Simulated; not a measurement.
# NbRu, one cell by several methods

```
Nb Ru
1.0
     3.00000   -0.03000   -0.03000
    -0.03000    3.00000   -0.03000
    -0.03380   -0.03380    3.38000
Nb Ru
1 1
Cartesian
  0.0000 0.0000 0.0000
  1.4681 1.4681 1.6600
```

Atoms are numbered in the order listed.

The cell is COD entry 1538200, as deposited and not checked against the literature; nothing was relaxed. The listed cell was then made from it by scaling, straining or moving an atom.

Spin polarisation is left out, and whether a magnetic state lies lower isn't shown here.

Levels of theory: DFT, PBEsol, PAW with the program's default frozen-core files, scalar-relativistic; DFT, PBEsol, all-electron PAW with datasets made for the crystal, scalar-relativistic; DFT, PBEsol, all-electron LAPW, scalar-relativistic.

For PAW: a Γ-centred 11×11×10 k mesh, Fermi–Dirac smearing of 0.05 eV, cutoff 420 eV, no spin polarisation; the PAW files were made with PBE, and the program remakes their frozen cores for this functional. The crystal-made all-electron datasets (AE datasets) take a cutoff of 280 eV at this cell. LAPW targets a basis error of 0.5 meV/atom. The runs share mesh, smearing and spin set-up. Plane-wave (PAW) pressures include the program's estimate of the Pulay term.

Stress and pressure are positive in compression.

The change that made this cell: equal xy, yz and zx engineering shear strains of -2 %.

Spin–orbit coupling is left out, which moves gradients at and beside heavy atoms by some per cent and at worst by a factor of two.

In a metal, gradients converge slowly with the k mesh: the values move by tens of per cent from one mesh to another, at times in sign, so only the comparison on one mesh counts.

| quantity | PAW | AE datasets | LAPW |
| --- | --- | --- | --- |
| pressure (GPa) | 4.82 | 4.81 | 4.81 |
| stress yz (GPa) | 1.21 | 1.20 | 1.20 |
| stress xz (GPa) | 1.21 | 1.20 | 1.20 |
| stress xy (GPa) | 1.20 | 1.20 | 1.20 |
| field gradient Vzz at Ru2 (10²¹ V/m²) | ? | ? | – |

Fill in "AE datasets" for the row "field gradient Vzz at Ru2 (10²¹ V/m²)".

4.13.

What belongs in the row "field gradient Vzz at Ru2 (10²¹ V/m²)", column "PAW"?

4.00.

Cost: 3 timed runs behind this (inputs of 2 atoms) needed 12 s to 1.9 min of wall time each, on one thread of Arm Neoverse V2. Launch command: `dft run input.yaml --threads 1 --pin off --max-ram 3072MiB --backend cpu --events-out ev --progress --plain --runs-dir out`. The hosts were shared, and the program was a development build.
